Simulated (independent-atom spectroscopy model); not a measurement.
## Microprobe k-ratios of Ag₃SI

Material: Ag₃SI, density 6.95 g/cm³ (from a cell in the Crystallography Open Database). Simulated microprobe data: single-scattering Monte Carlo (8000 tracks, Dirac elastic cross sections, Joy-Luo stopping), k-ratios against notional pure-element standards, absorption on the way out, no fluorescence or Coster-Kronig feeding. H to Be give no line.

Input settings:

```yaml
task: "epma"
elements: ["Ag", "S", "I"]
counts: [3, 1, 1]
density: 6.95   # g/cm^3
beam_energy: 20.0   # keV
take_off_angle: 52.5   # deg
```

Beam 20 keV at normal incidence, take-off angle 52.5°.

| line | mass share (%) | k-ratio | k / mass fraction | escaping fraction | mean depth (nm) |
| --- | --- | --- | --- | --- | --- |
| Ag Lα | 67.1 | 0.641 | 0.96 | 0.82 | 380 |
| S Kα | 6.6 | 0.0625 | 0.94 | 0.72 | 400 |
| I Lα | 26.3 | 0.205 | 0.78 | 0.73 | 370 |

Run: 0.75 s of CPU time on 1 thread of Intel(R) Xeon(R) Processor @ 2.60GHz (shared host), peak memory 0.87 GiB. The time includes the standards where they had not yet been cached.
